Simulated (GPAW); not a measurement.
**Mg2Ge in GPAW: convergence with convergence criteria**

Input of the first run (convergence criteria density=0.001 energy=0.01 eigenstates=0.0001); the others differ in this setting and in those tied to it:

Contents of run.py:

```python
from ase import Atoms
from ase.dft.bandgap import bandgap
from ase.io import write
from ase.units import GPa
from gpaw import GPAW, PW

atoms = Atoms(['Ge', 'Mg', 'Mg'],
              cell=[[0.0, 3.189, 3.189],
                    [3.189, 0.0, 3.189],
                    [3.189, 3.189, 0.0]],
              scaled_positions=[[0.0, 0.0, 0.0],
                                [0.75, 0.75, 0.75],
                                [0.25, 0.25, 0.25]],
              pbc=True)

calc = GPAW(mode=PW(800),
            xc='PBE',
            kpts={'size': (7, 7, 7), 'gamma': True},
            occupations={'name': 'fermi-dirac', 'width': 0.05},
            nbands=22,
            convergence={'density': 0.001, 'energy': 0.01, 'eigenstates': 0.0001},
            maxiter=100,
            txt='gpaw.txt')
atoms.calc = calc
energy = atoms.get_potential_energy()
forces = atoms.get_forces()
stress = atoms.get_stress()
calc.write('gs.gpw')
write('result.traj', atoms)
print(f'Energy: {energy:.6f} eV')
print('Forces (eV/A):')
print(forces.round(4))
print('Stress (GPa):', (stress / GPa).round(3))
print('Fermi level:', round(calc.get_fermi_level(), 4), 'eV')
print(f'Gap: {bandgap(calc)[0]:.4f} eV, direct: {bandgap(calc, direct=True)[0]:.4f} eV')
```

Potentials or basis: GPAW PAW data sets (gpaw-data 1.2.1), pw.

Launch:

```bash
$ OMP_NUM_THREADS=1 python run.py
```

Hardware: 1 thread of Arm Neoverse V1 (shared host).

| convergence criteria | energy less the tightest run, at zero smearing (meV/atom) | SCF cycles | CPU time (s) | peak memory (GiB) |
| --- | --- | --- | --- | --- |
| density=0.001 energy=0.01 eigenstates=0.0001 | 0.00 | 6 | 22 | 0.2 |
| default | 0.00 | 8 | 29 | 0.2 |
| density=1e-05 energy=1e-05 | 0.00 | 9 | 31 | 0.2 |
| density=1e-05 forces=0.0001 | 0.00 | 10 | 33 | 0.2 |
| density=1e-06 energy=1e-06 eigenstates=1e-10 | 0.00 | 10 | 33 | 0.2 |

Against the tightest run, the energy stays within 1 meV/atom from density=0.001 energy=0.01 eigenstates=0.0001 on. The tightest run that finished is the yardstick and may itself not be fully converged.

Caveat, for the tightest run too: an odd mesh through Γ misses points on the zone boundary, where band edges often lie.
